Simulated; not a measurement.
Independent-particle absorption of NaTaO3 (Pm-3m, a = 3.977 Å, b = 3.977 Å, c = 3.977 Å, α = 90.00°, β = 90.00°, γ = 90.00°), no local fields or excitons, 0.1 eV broadening. Theory: DFT PBE, scalar-relativistic, plane waves, PAW.

Cutoff 420 eV; k points 8×8×8 on the computed 5-atom cell (Γ-centred); Gaussian smearing, width 0.02 eV; no spin polarisation. The spectrum is summed on a 12×12×12 mesh.

```
CELL_PARAMETERS angstrom
3.97689 0.00000 0.00000
0.00000 3.97689 0.00000
0.00000 0.00000 3.97689
ATOMIC_POSITIONS crystal
Na 0.00000 0.00000 0.00000
Ta 0.50000 0.50000 0.50000
O 0.50000 0.50000 0.00000
O 0.00000 0.50000 0.50000
O 0.50000 0.00000 0.50000
```

photon energy (eV), ε2,zz and a bar:
```
      0.0       0.00
      0.4       0.00
      0.8       0.00
      1.2       0.00
      1.6       0.00
      2.0       0.00
      2.4       0.00
      2.8       0.00
      3.2       2.34 ###########
      3.6       4.78 ######################
      4.0       4.92 #######################
      4.4       5.10 ########################
      4.8       5.47 #########################
      5.2       5.76 ###########################
      5.6       5.90 ###########################
      6.0       6.50 ##############################
      6.4       3.79 #################
      6.8       1.84 ########
      7.2       0.93 ####
      7.6       1.11 #####
      8.0       2.79 #############
      8.4       2.99 ##############
      8.8       3.10 ##############
      9.2       3.64 #################
      9.6       4.14 ###################
     10.0       3.57 ################
     10.4       3.07 ##############
     10.8       2.64 ############
     11.2       2.42 ###########
     11.6       2.06 #########
     12.0       3.06 ##############
     12.4       2.23 ##########
     12.8       1.93 #########
     13.2       1.50 #######
     13.6       1.31 ######
     14.0       1.46 #######
```

The strongest peak lies near 6.2 eV. ε∞ (xx, yy, zz) = 5.2, 5.2, 5.2.

Symmetry holds off the tilts and polar distortions that many cubic perovskites undergo.

Cost: 1 run of about 1.2 core-minutes, on Arm Neoverse V1 (shared hosts).